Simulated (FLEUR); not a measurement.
**Ta2CN: equation of state with r2SCAN**

Crystal: Ta2CN.

```
Ta N C
1.0
     3.14677    0.00000    0.00000
     0.00000    3.14677    0.00000
     0.00000    0.00000    4.45770
Ta N C
2 1 1
Direct
  0.50000 0.50000 0.50000
  0.00000 0.00000 0.00000
  0.50000 0.50000 0.00000
  0.00000 0.00000 0.50000
```

The cell comes from a database or a generator and needn't be the stable form of this composition.

```
Program             : FLEUR MaX-R8.1 (later development tree)
Task                : equation of state
Functional          : r2SCAN
Potentials or basis : all-electron
Basis               : FLAPW
Kmax                : 5 1/bohr
k mesh              : 8 × 8 × 6
Occupations         : fermi-dirac, width 0.05 eV
Spin                : no spin polarisation
```

The equilibrium volume is 10.85 Å³/atom and the bulk modulus at fixed shape and positions is 344 GPa.

Energy against volume, from the lowest point:
```csv
volume (Å³/atom),energy (meV/atom)
10.373,21.61
10.594,3.85
11.035,0.00
11.477,31.56
11.697,58.31
```

Caveat: the meta-GGA is that of a development version, with a GGA for the radial functions and cores and without core tails; the cell was scaled at fixed shape and fractional positions, which overstates the stiffness of a crystal with free parameters, most of all of layers and chains. Spin-orbit coupling is left out, which matters for the levels of Ta.
